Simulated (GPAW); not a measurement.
Crystal: MnRh.

```xyz
2
Lattice="3.0440 0.0000 0.0000 0.0000 3.0440 0.0000 0.0000 0.0000 3.0440" Properties=species:S:1:pos:R:3 pbc="T T T"
Rh    1.5220    1.5220    1.5220
Mn    0.0000    0.0000    0.0000
```

```yaml
Program: GPAW 26.7.0
Task: relaxation of cell and atoms
Functional: PBEsol
Potentials_or_basis: PAW data sets generated in the run's folder for this functional
Cutoff: 600 eV
Basis: pw
k_mesh: 9 × 9 × 9
Occupations: fermi-dirac, width 0.05 eV
Spin: collinear spin, ferromagnetic start
Starting_moments: "[0.6, 4.0] μB"
```

At the start: pressure -8.6 GPa; volume 14.10 Å³/atom.

Task: Where does the relaxation end?

Result: Over 4 steps the energy falls by 18.6 meV/atom and the volume is 13.46 Å³/atom (-4.6 %); space group Pm-3m (No. 221, to 0.05 Å); moment 4.03 μB per cell.

The path:
```tsv
step	energy change (eV)	largest force (eV/Å)	pressure (GPa)	volume (Å³)
1	0.0000	0.0000	-8.65	28.21
2	-0.0210	0.0000	-5.89	27.75
3	-0.0370	0.0000	0.57	26.84
4	-0.0371	0.0000	-0.02	26.92
```

Final structure:
```
Rh Mn
1.0
     2.99700    0.00000    0.00000
     0.00000    2.99700    0.00000
     0.00000    0.00000    2.99700
Rh Mn
1 1
Direct
  0.50000 0.50000 0.50000
  0.00000 0.00000 0.00000
```

Caveat: each step starts from the last one's moments, so a moment once lost doesn't come back; the real-space grid changes only in steps as the cell moves.

Time and hardware: the PBEsol cell relaxation behind this (2 atoms in its input) took 2.2 min (wall time) on one thread of Arm Neoverse V2. The host was shared, so the time is rough.
